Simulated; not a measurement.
# Ni3Pt (Pm-3m) in the unnamed code: notebook

One crystal, Ni3Pt, is run at these levels: PBEsol; tasks: relaxation of cell and atoms.

All numbers are computed with the unnamed code; they aren't measurements. Logs are shortened: lines on timing, memory, paths and dates and some standing lists are left out, and cuts for length are marked.

## Step 1: Starting point

It takes space group Pm-3m (No. 221, cubic). Conventional cell: a = 3.625 Å, b = 3.625 Å, c = 3.625 Å, α = 90.00°, β = 90.00°, γ = 90.00°. Pt (site symmetry m-3m) is surrounded by 12 Ni at 2.56 Å. Around Ni (site symmetry 4/mmm) lie 4 Pt at 2.56 Å and 8 Ni at 2.56 Å.

The cell comes from a database or a generator and needn't be the stable form of this composition.

## Step 2: Relaxation of cell and atoms, PBEsol, collinear spin, ferromagnetic start

File input.yaml:

```yaml
crystal:
  lattice:
    - [3.62456679, 0.0, 0.0]
    - [0.0, 3.62456679, 0.0]
    - [0.0, 0.0, 3.62456679]
  atoms:
    - { symbol: Pt, position: [0.0, 0.0, 0.0] }
    - { symbol: Ni, position: [0.5, 0.5, 0.0], spin: 1.0 }
    - { symbol: Ni, position: [0.0, 0.5, 0.5], spin: 1.0 }
    - { symbol: Ni, position: [0.5, 0.0, 0.5], spin: 1.0 }
hamiltonian:
  xc: pbesol
  pseudopotentials: { kind: paw }
magnetization:
  spin_polarized: true
kpoints:
  mp_grid: { grid: [7, 7, 7] }
scf:
  occupations: { method: fermi_dirac, width: 0.05 }
output:
  forces: true
  stress: true
  eigenvalues: true
  write_density: true
  write_potential: true
  elf: true
  volumetric_format: npy
relax:
  f_tol: 0.01
  max_steps: 40
  cell: { stress_tol: 0.05 }
```

Potentials or basis: unnamed-code PAW.

On the command line:

```sh
$ dft run input.yaml --threads 2 --pin off --max-ram 5632MiB --backend cpu --events-out ev --progress --plain --runs-dir out
```

Standard output:

```text
Warning: RAYON_NUM_THREADS=2 ignored (pool sized by the plan → 2); use --threads N
Engine: dft, x86_64-unknown-linux-gnu
Pseudopotentials: kind: paw
Pseudopotential: Pt, paw, valence charge 18, recommended cutoff 420 eV (normal), Pt.paw
Pseudopotential: Ni, paw, valence charge 18, recommended cutoff 420 eV (normal), Ni.paw
Functional definition: PBEsol
  exchange = pbesol_x
  correlation = pbesol_c
Crystal: 4 atoms, lattice volume = 47.618 Å³
Basis set: ecut = 420 eV, 925 PW (Γ), exchange–correlation on 50×50×50 points (8 copies of the dense FFT grid, shifted against one another)
Bands: 45, of which v1, the nominal top of the filled ones, is band 36 counted from 1 (35 counted from 0)
Symmetry: 48 space group operations
Space group: Pm-3m (ITA 221), of the structure as read, at distance tolerance 3.6e-5 Å
Magnetic group: BNS 221.92 (UNI 1594), of the structure as read, at distance tolerance 3.6e-5 Å
k-points: 20 of 343
Non-local potential: Pt, projectors of the file, l = 0: 3, l = 1: 2, l = 2: 2, l = 3: 1
Non-local potential: Ni, projectors of the file, l = 0: 3, l = 1: 2, l = 2: 3, l = 3: 1
PAW form: soft (Blöchl's): semilocal exchange-correlation on the pseudo side does not see the compensation charge
PAW frozen core: Pt, regenerated for the run's functional, and the local potential with it (the file was generated under x = pbe(κ = 0.804, μ = 0.2195149727645171), c = pbe(β = 0.06672455060314922))
PAW frozen core: Ni, regenerated for the run's functional, and the local potential with it (the file was generated under x = pbe(κ = 0.804, μ = 0.2195149727645171), c = pbe(β = 0.06672455060314922))
PAW one-centre angular grid: Pt, 590 points (default); XC on 64 Gauss nodes
PAW one-centre angular grid: Ni, 590 points (default); XC on 64 Gauss nodes
Initial density: superposition of atomic densities (chi_scale 0.1, normalization cell)
Starting moments: Σ|m| = 3 μB on 3 of 4 sites
Initial wavefunctions: pseudopotential atomic-orbital guess
Functional: x = pbesol(κ = 0.804, μ = 0.12345679012345678), c = pbesol(β = 0.046)
SCF iter   1: F=—  HF=-29796.853426 eV  |F-HF|=—  |Δ(HF+E_count)|=         —  Δρ=6.77e-2 (↑4.41e-2 ↓6.77e-2)  dr2=8.03e0  dr2_m=1.03e-1  M=3.074 μB ∫|m|=3.167 μB  β_m=0.30  ethr=3.10e-3  ⟨swp⟩=5.7  Hψ=5949  notcnv=0  defer=1
Mixer restart at iter 1: flushing history
preconditioner: auto → Kerker (q_TF=auto, 2.923 Å⁻¹)  [metal: Δε(μ)=0.026 eV  Ē_g=8.778 eV  σ=0.050 eV  W_gap=0.13  n_scr=18 (ndim 8)  ℏωp=34.0 eV  f_vac=0.000  D(μ)=6.58/eV (n_scr^D=92)]
spin=Collinear: Kerker preconditioning applied to the charge; magnetization (m = ρ↑ − ρ↓) channel mixes plain (no charge-response kernel on spin).
SCF iter   2: F=—  HF=-29796.941465 eV  |F-HF|=—  |Δ(HF+E_count)|=   8.80e-2  Δρ=4.08e-2 (↑2.51e-2 ↓4.08e-2)  dr2=3.12e0  dr2_m=4.36e-2  M=2.952 μB ∫|m|=3.097 μB  β_m=0.47  ethr=3.10e-3  ⟨swp⟩=2.0  Hψ=2422  notcnv=0  defer=74
SCF iter   3: F=—  HF=-29798.710629 eV  |F-HF|=—  |Δ(HF+E_count)|=    1.77e0  Δρ=9.60e-3 (↑9.60e-3 ↓9.08e-3)  dr2=6.72e-2  dr2_m=1.26e-2  M=2.773 μB ∫|m|=3.019 μB  β_m=0.48  ethr=3.10e-3  ⟨swp⟩=2.8  Hψ=2994  notcnv=0  defer=74
SCF iter   4: F=—  HF=-29798.879572 eV  |F-HF|=—  |Δ(HF+E_count)|=         —  Δρ=4.26e-2 (↑1.44e-2 ↓4.26e-2)  dr2=4.82e-1  dr2_m=3.33e-1  M=2.176 μB ∫|m|=2.438 μB  β_m=0.48  ethr=9.34e-5  ⟨swp⟩=2.2  Hψ=3615  notcnv=0  defer=78
Mixer restart at iter 4: flushing history
SCF iter   5: F=—  HF=-29798.994688 eV  |F-HF|=—  |Δ(HF+E_count)|=   1.15e-1  Δρ=1.74e-2 (↑1.74e-2 ↓1.65e-2)  dr2=5.45e-2  dr2_m=1.14e-1  M=2.134 μB ∫|m|=2.399 μB  β_m=0.67  ethr=9.34e-5  ⟨swp⟩=3.0  Hψ=3549  notcnv=0  defer=78
[... 73 lines left out ...]
SCF iter   2: F=—  HF=-29799.029968 eV  |F-HF|=—  |Δ(HF+E_count)|=   7.28e-7  Δρ=1.83e-6 (↑1.83e-6 ↓1.54e-6)  dr2=3.10e-9  dr2_m=1.74e-11  M=2.037 μB ∫|m|=2.285 μB  β_m=0.30  ethr=1.58e-12  ⟨swp⟩=3.3  Hψ=4725  notcnv=0
SCF iter   3: F=—  HF=-29799.029968 eV  |F-HF|=—  |Δ(HF+E_count)|=   1.04e-9  Δρ=4.68e-7 (↑4.68e-7 ↓3.92e-7)  dr2=7.45e-11  dr2_m=8.20e-12  M=2.037 μB ∫|m|=2.285 μB  β_m=0.60  ethr=1.58e-12  ⟨swp⟩=2.0  Hψ=2878  notcnv=0
SCF iter   4: F=—  HF=-29799.029968 eV  |F-HF|=—  |Δ(HF+E_count)|=  2.40e-10  Δρ=4.71e-7 (↑4.71e-7 ↓3.63e-7)  dr2=1.83e-10  dr2_m=1.89e-12  M=2.037 μB ∫|m|=2.285 μB  β_m=0.60  ethr=1.00e-12  ⟨swp⟩=2.0  Hψ=2285  notcnv=0
SCF iter   5: F=—  HF=-29799.029968 eV  |F-HF|=—  |Δ(HF+E_count)|=  5.82e-11  Δρ=1.85e-7 (↑1.85e-7 ↓1.01e-7)  dr2=2.09e-11  dr2_m=1.68e-12  M=2.037 μB ∫|m|=2.285 μB  β_m=0.60  ethr=1.00e-12  ⟨swp⟩=1.1  Hψ=1802  notcnv=0
SCF iter   6: F=—  HF=-29799.029968 eV  |F-HF|=—  |Δ(HF+E_count)|=  1.82e-11  Δρ=1.56e-7 (↑1.56e-7 ↓8.39e-8)  dr2=1.39e-11  dr2_m=1.04e-12  M=2.037 μB ∫|m|=2.285 μB  β_m=0.70  ethr=1.00e-12  ⟨swp⟩=1.0  Hψ=1800  notcnv=0
SCF iter   7: F=-29799.029968 eV  HF=-29799.029968 eV  |F-HF|=1.46e-11  |Δ(HF+E_count)|=  2.18e-11  Δρ=1.22e-7 (↑1.09e-7 ↓1.22e-7)  dr2=1.47e-11  dr2_m=9.36e-14  M=2.037 μB ∫|m|=2.285 μB  ethr=1.00e-12  ⟨swp⟩=4.0  Hψ=7578  notcnv=0
SCF 6 converged in 7 iterations: F = -29799.029968 eV  dr2 = 1.47e-11
relax step   6: F+E_penalty+E_count = -29799.02996842 eV  Δ(F+E_penalty+E_count) = -1.008e-5 eV  max|allowed force component| = 7.889e-30 eV/Å  Δτ_max = 0.0000 Å  P = -0.001 GPa  Ω = 46.578 Å³  stress off target by 1.06e-3 GPa  SCF on the basis re-selected at this cell (its energy is not comparable with the rows above)  (7 SCF iters)
basis re-selected at this cell: Δ(F+E_penalty+E_count) = -1.008e-5 eV, ΔP = -0.001 GPa vs the last step (what re-selecting the basis moved, of the pressure what is left beyond the Pulay correction that the steps carried, after the strain that the cell walked since its last selection, with what the two solves' SCF thresholds leave and, on support functions, any second-order correction that the steps lacked; it is no measure of the basis error at this ecutwfc). This SCF's stress stands 1.06e-3 GPa from its target on what of the cell is left free (relax.cell.stress_tol is 5.00e-2 GPa) and its largest allowed force component is 7.89e-30 eV/Å (relax.f_tol is 1.00e-2 eV/Å): within both
SCF converged after 7 iterations
Magnetization: 2.0374 μB (37.0187 up, 34.9813 down)
Absolute magnetization: 2.2875 μB (∫|ρ↑−ρ↓|, with the PAW one-centre terms)
Spin contamination: 0.0185 ħ² per cell (⟨S²⟩ above its minimum at these occupations)
Per-site moments (μB) at R_I (Å): [(0.2891759675084732, 1.0494654738741858), (0.6171123556705397, 1.0494654738741858), (0.61711235567054, 1.0494654738741858), (0.6171123556705398, 1.0494654738741858)]
Free energy (F): -29799.029968 eV
Harris-Foulkes:  -29799.029968 eV  (|F-HF|=1.46e-11)
Internal energy: -29798.975817 eV  (E = F + TS)
E sigma→0 (E₀):  -29799.002893 eV
Entropy (-TS):   -0.054151 eV (-13.538 meV/atom)
Fermi energy:    20.274447 eV
--- Per-component energies (eV) ---
  E_band       = -923.663714
  E_kinetic    = 1487.878217
  E_local      = -11758.868513  (includes V_loc(G=0)·N_el)
  E_nonlocal   = 2114.615009
  E_hartree    = 4864.374039
  E_xc         = -514.987754
  E_vxc        = -631.999971  (∫ρ·V_xc dr)
  E_paw        = -14102.538042  (= ΣΔE_a)
  E_vpaw       = -1864.037633  (= ΣTr[D̂ρ^β])
  E_aug_tail   = 0.001631  (compensation charges beyond the density's cutoff)
  E_ewald      = -11890.329252
  E_core_change = 0.878848  (= ΣΔE_core)
  E_smearing   = -0.054151  (= −TS)
  E_closure    = 0.000000  (closes the sum)
  Σ components = -29799.029968   (vs F -29799.029968, Δ=0.00e0)
--- Forces (eV/Å), atoms counted from 1 ---
  atom   1  Pt    -0.00000000     0.00000000    -0.00000000
  atom   2  Ni    -0.00000000    -0.00000000     0.00000000
  atom   3  Ni     0.00000000     0.00000000     0.00000000
  atom   4  Ni    -0.00000000     0.00000000     0.00000000
  max |Σ_I F_I| component: 1.50e-29 eV/Å
--- Stress (GPa, compression-positive) ---
       -0.001061      -0.000000       0.000000
       -0.000000      -0.001061       0.000000
        0.000000       0.000000      -0.001061
  P = ⅓ Tr σ = -0.0011 GPa (-0.011 kbar)
--- Band table (eV; the first three rows and the last of 40) ---
  k-point 0 ↑: bands = ["-83.0033", "-82.9780", "-82.9780", "-78.4815", "-43.5842", "-43.5842", "-43.5842", "-43.5291", "-43.5291", "-43.5291", "-43.4538", "-43.4538", "-43.4538", "-32.6794", "-32.6794", "-32.6794", "10.5012", "14.0294", "14.0294", "15.0222", "15.0222", "15.0222", "15.6952", "17.6836", "17.6836", "17.6836", "18.9644", "18.9644", "19.6277", "19.7492", "19.7492", "19.7492", "20.0279", "20.0279", "20.4269", "20.4269", "20.4269", "22.3867", "22.3867", "22.3867", "28.6684", "30.7760", "30.7760", "32.8061", "32.8061"]
  k-point 1 ↑: bands = ["-83.0022", "-82.9791", "-82.9780", "-78.4815", "-43.5809", "-43.5809", "-43.5791", "-43.5300", "-43.5300", "-43.5293", "-43.4591", "-43.4560", "-43.4560", "-32.6822", "-32.6797", "-32.6797", "10.7767", "14.1581", "14.1804", "15.1022", "15.1278", "15.1278", "15.7792", "17.5797", "17.7602", "17.7602", "18.8637", "19.0011", "19.2883", "19.2883", "19.5336", "19.7494", "19.8496", "19.9253", "19.9298", "19.9298", "20.4208", "21.2718", "23.3882", "23.3882", "29.1532", "30.4917", "31.7551", "32.7078", "32.7078"]
  k-point 2 ↑: bands = ["-82.9991", "-82.9821", "-82.9780", "-78.4815", "-43.5724", "-43.5724", "-43.5655", "-43.5330", "-43.5330", "-43.5299", "-43.4731", "-43.4613", "-43.4613", "-32.6883", "-32.6803", "-32.6803", "11.5540", "14.4524", "14.4810", "15.3112", "15.4309", "15.4309", "16.0234", "17.3162", "17.9573", "17.9573", "18.2786", "18.2786", "18.5829", "19.0917", "19.2358", "19.2593", "19.4121", "19.4121", "19.5161", "19.7327", "19.7499", "20.4083", "25.1594", "25.1594", "29.4856", "29.9227", "31.4014", "31.4014", "32.1706"]
  k-point 19 ↓: bands = ["-82.2197", "-82.2184", "-82.2184", "-78.3061", "-42.8467", "-42.8455", "-42.8455", "-42.8354", "-42.7455", "-42.7455", "-42.7447", "-42.6905", "-42.6905", "-32.4765", "-32.4758", "-32.4758", "14.2713", "14.3773", "14.3773", "15.3253", "17.0849", "17.0849", "18.0804", "18.2606", "18.2606", "18.3789", "18.3789", "18.4943", "18.9656", "19.1147", "19.1334", "19.1334", "20.2774", "20.3218", "20.3218", "20.5779", "20.5779", "21.2524", "21.2524", "21.3256", "25.7889", "27.3465", "27.3465", "28.0355", "38.9439"]
--- Relaxed structure (4 steps of the walk, 4 accepted, 2 SCFs on fresh bases) ---
  F+E_penalty+E_count = -29799.02996842 eV   max|allowed force component| = 7.889e-30 eV/Å   (the final SCF, on the basis selected at the relaxed cell)
  cell:  # Å, volume = 46.5777 Å³
    - [3.5979837730792257, -1.1435209044799213e-34, 9.62964972193618e-35]
    - [-1.1435209044799213e-34, 3.5979837730792257, 0.0]
    - [9.62964972193618e-35, 0.0, 3.5979837730792257]
  atoms:
    - { symbol: Pt, position: [8.02566721866985e-36, -6.9186786367634795e-37, -3.3209657456511516e-36] }
    - { symbol: Ni, position: [0.5, 0.5, 3.3209657456521586e-36] }
    - { symbol: Ni, position: [1.2453621546189368e-35, 0.5, 0.5] }
    - { symbol: Ni, position: [0.5, 2.0756035910182233e-36, 0.5] }
```

Run time: 49 s. Hardware: 2 threads of Intel Xeon at 2.50GHz (Skylake/Cascade Lake), shared host; peak memory 0.42 GiB.

What came out:

| Item | Value |
| --- | --- |
| Free energy | -29799.0300 eV |
| Relaxed volume | 11.64 Å³/atom |
| Relaxed cell | a = 3.598 Å, b = 3.598 Å, c = 3.598 Å, α = 90.00°, β = 90.00°, γ = 90.00° |
| Space group after relaxing (to 0.05 Å) | Pm-3m (No. 221) |
| Energy gained by relaxing | 4.2 meV/atom |
| Ionic steps | 6 |
| Pressure after relaxing | 0.0 GPa |
| Band gap on the k mesh | none (metal or under the smearing width) |
| Net moment | 2.04 μB per cell |
| Absolute moment | 2.29 μB per cell |
| Site moments | Pt +0.29; Ni +0.62 μB |

Step by step:
| step | energy change (eV) | largest force (eV/Å) | volume (Å³) |
| --- | --- | --- | --- |
| 1 | 0.0000 | 0.0000 | 47.62 |
| 2 | -0.0166 | 0.0000 | 46.75 |
| 3 | -0.0171 | 0.0000 | 46.57 |
| 4 | -0.0167 | 0.0000 | 46.57 |
| 5 | -0.0167 | 0.0000 | 46.58 |
| 6 | -0.0167 | 0.0000 | 46.58 |

Final structure:
```
Pt Ni
1.0
     3.59798    0.00000    0.00000
     0.00000    3.59798    0.00000
     0.00000    0.00000    3.59798
Pt Ni
1 3
Direct
  0.00000 0.00000 0.00000
  0.50000 0.50000 0.00000
  0.00000 0.50000 0.50000
  0.50000 0.00000 0.50000
```

Caveat: the plane-wave basis is chosen anew once the cell has moved, so the energies of steps on either side of that aren't comparable; the PAW data sets come from PBE, with cores solved anew for the run's functional, which leaves a small shift of forces and pressure. Spin-orbit coupling is left out, which matters for the levels of Pt.

## Step 3: Relaxation of cell and atoms, PBEsol, collinear spin, ferromagnetic start

Changes to input.yaml since step 2:

```diff
@@ -12,3 +12,3 @@
   xc: pbesol
-  pseudopotentials: { kind: paw }
+  pseudopotentials: { kind: paw, source: jth, xc_functional: pbe }
 magnetization:
```

Potentials or basis: JTH PAW.

On the command line:

```sh
$ dft run input.yaml --threads 2 --pin off --max-ram 5632MiB --backend cpu --events-out ev --progress --plain --runs-dir out
```

Standard output:

```text
Warning: the checks of this Pt dataset prove no rule for summing its radial tables, as where they were carried onto another mesh than they were made on, and Gregory's rule is taken, under which a leading mesh point left out moves its sums only by what lay on the interval it spanned. That does not make them correct, and they differ from Quantum ESPRESSO's on this file; a re-export a fraction of a mesh step off can move them. hamiltonian.pseudopotentials.radial_quadrature: simpson_from_first_knot sums it by `pw.x`'s rule; on a PAW file no value gives `pw.x`'s numbers. What more to know: hamiltonian.pseudopotentials.radial_quadrature, in the input reference
Warning: the checks of this Ni dataset prove no rule for summing its radial tables, as where they were carried onto another mesh than they were made on, and Gregory's rule is taken, under which a leading mesh point left out moves its sums only by what lay on the interval it spanned. That does not make them correct, and they differ from Quantum ESPRESSO's on this file; a re-export a fraction of a mesh step off can move them. hamiltonian.pseudopotentials.radial_quadrature: simpson_from_first_knot sums it by `pw.x`'s rule; on a PAW file no value gives `pw.x`'s numbers. What more to know: hamiltonian.pseudopotentials.radial_quadrature, in the input reference
Warning: RAYON_NUM_THREADS=2 ignored (pool sized by the plan → 2); use --threads N
[... 2 set-up lines as earlier in the session ...]
Pseudopotential: Pt, paw, valence charge 10, recommended cutoff 750 eV (normal), Pt.paw
Pseudopotential: Ni, paw, valence charge 18, recommended cutoff 2400 eV (normal), Ni.paw
[... 2 set-up lines as earlier in the session ...]
[... 128 lines left out ...]
--- Relaxed structure (3 steps of the walk, 3 accepted, 1 SCFs on fresh bases) ---
  F+E_penalty+E_count = -27442.71471495 eV   max|allowed force component| = 1.354e-29 eV/Å   (the final SCF, on the basis selected at the relaxed cell)
  cell:  # Å, volume = 46.8646 Å³
    - [3.605357735824591, -2.407412430484045e-35, 2.5679065925163143e-34]
    - [-2.407412430484045e-35, 3.605357735824591, 0.0]
    - [1.2839532962581572e-34, 0.0, 3.6053577358245916]
  atoms:
    - { symbol: Pt, position: [-1.0378017955173692e-36, -1.3837357273562077e-36, -5.534942909433687e-37] }
    - { symbol: Ni, position: [0.5, 0.5, 5.5349429094386485e-37] }
    - { symbol: Ni, position: [1.6674015514646145e-35, 0.5, 0.5] }
    - { symbol: Ni, position: [0.5, 1.3837357273535726e-36, 0.5] }
```

rho_z.tsv:

```text
# z_ang	rho[e/angstrom^3]	rho_spin[e/angstrom^3]
# format = dft-planar-average/11
# lattice	3.605357736	-0.000000000	0.000000000
# lattice	-0.000000000	3.605357736	0.000000000
# lattice	0.000000000	0.000000000	3.605357736
# sites	4
# site	78	-0.000000000	-0.000000000	-0.000000000
# site	28	1.802678868	1.802678868	0.000000000
# site	28	0.000000000	1.802678868	1.802678868
# site	28	1.802678868	-0.000000000	1.802678868
0.000000	2.116632e0	7.198470e-2
0.060089	2.094187e0	7.150464e-2
0.120179	2.026899e0	7.000350e-2
0.180268	1.915715e0	6.731850e-2
0.240357	1.764017e0	6.322912e-2
0.300446	1.579539e0	5.757230e-2
[... 52 lines left out ...]
3.485179	2.026899e0	7.000350e-2
3.545268	2.094187e0	7.150464e-2
```

v_z.tsv:

```text
# z_ang	v_es[eV]	v_tot_up[eV]	v_tot_dn[eV]
# format = dft-planar-average/11
# xc	pbesol
# density_cutoff_ev	9600
# datasets	Pt=:gregory:soft	Ni=:gregory:soft:shift=-447228
# lattice	3.605357736	-0.000000000	0.000000000
# lattice	-0.000000000	3.605357736	0.000000000
# lattice	0.000000000	0.000000000	3.605357736
# sites	4
# site	78	-0.000000000	-0.000000000	-0.000000000
# site	28	1.802678868	1.802678868	0.000000000
# site	28	0.000000000	1.802678868	1.802678868
# site	28	1.802678868	-0.000000000	1.802678868
0.000000	-1.313936e0	-1.568777e1	-1.561092e1
0.060089	-1.071145e0	-1.543267e1	-1.535048e1
0.120179	-3.601005e-1	-1.468227e1	-1.458501e1
0.180268	7.637402e-1	-1.347949e1	-1.336127e1
0.240357	2.233300e0	-1.188454e1	-1.174727e1
0.300446	3.968279e0	-9.982002e0	-9.835428e0
[... 52 lines left out ...]
3.485179	-3.601005e-1	-1.468227e1	-1.458501e1
3.545268	-1.071145e0	-1.543267e1	-1.535048e1
```

It took 4.6 min on 2 threads of Intel Xeon at 2.50GHz (Skylake/Cascade Lake), shared host; peak memory 1.2 GiB.

What came out:

* Free energy: -27442.7147 eV
* Relaxed volume: 11.72 Å³/atom
* Relaxed cell: a = 3.605 Å, b = 3.605 Å, c = 3.605 Å, α = 90.00°, β = 90.00°, γ = 90.00°
* Space group after relaxing (to 0.05 Å): Pm-3m (No. 221)
* Energy gained by relaxing: 2.2 meV/atom
* Ionic steps: 4
* Pressure after relaxing: 0.0 GPa
* Band gap on the k mesh: none (metal or under the smearing width)
* Net moment: 2.05 μB per cell
* Absolute moment: 2.31 μB per cell
* Site moments: Pt +0.29; Ni +0.62 μB

The path:
| step | energy change (eV) | largest force (eV/Å) | volume (Å³) |
| --- | --- | --- | --- |
| 1 | 0.0000 | 0.0000 | 47.62 |
| 2 | -0.0086 | 0.0000 | 46.98 |
| 3 | -0.0089 | 0.0000 | 46.86 |
| 4 | -0.0087 | 0.0000 | 46.86 |

Final structure:
```
CELL_PARAMETERS angstrom
3.60536 0.00000 0.00000
0.00000 3.60536 0.00000
0.00000 0.00000 3.60536
ATOMIC_POSITIONS crystal
Pt 0.00000 0.00000 0.00000
Ni 0.50000 0.50000 0.00000
Ni 0.00000 0.50000 0.50000
Ni 0.50000 0.00000 0.50000
```

Levels at points of the mesh, in eV from the Fermi level:
Spin up:
```
           k point  band 29  band 30  band 31  band 32  band 33  band 34  band 35  band 36  band 37  band 38
(0.00, 0.00, 0.00)    -0.26    -0.26     0.13     0.13     0.13     2.15     2.15     2.15     8.33    10.42
```
Spin down:
| k point | band 28 | band 29 | band 30 | band 31 | band 32 | band 33 | band 34 | band 35 |
| --- | --- | --- | --- | --- | --- | --- | --- | --- |
| (0.00, 0.00, 0.00) | 0.22 | 0.27 | 0.27 | 0.75 | 0.75 | 0.75 | 2.14 | 2.14 |

Caveat: the plane-wave basis is chosen anew once the cell has moved, so the energies of steps on either side of that aren't comparable. The run has no spin-orbit coupling, so splittings on Pt are missing.

(Part 1 of 2 ends here.)
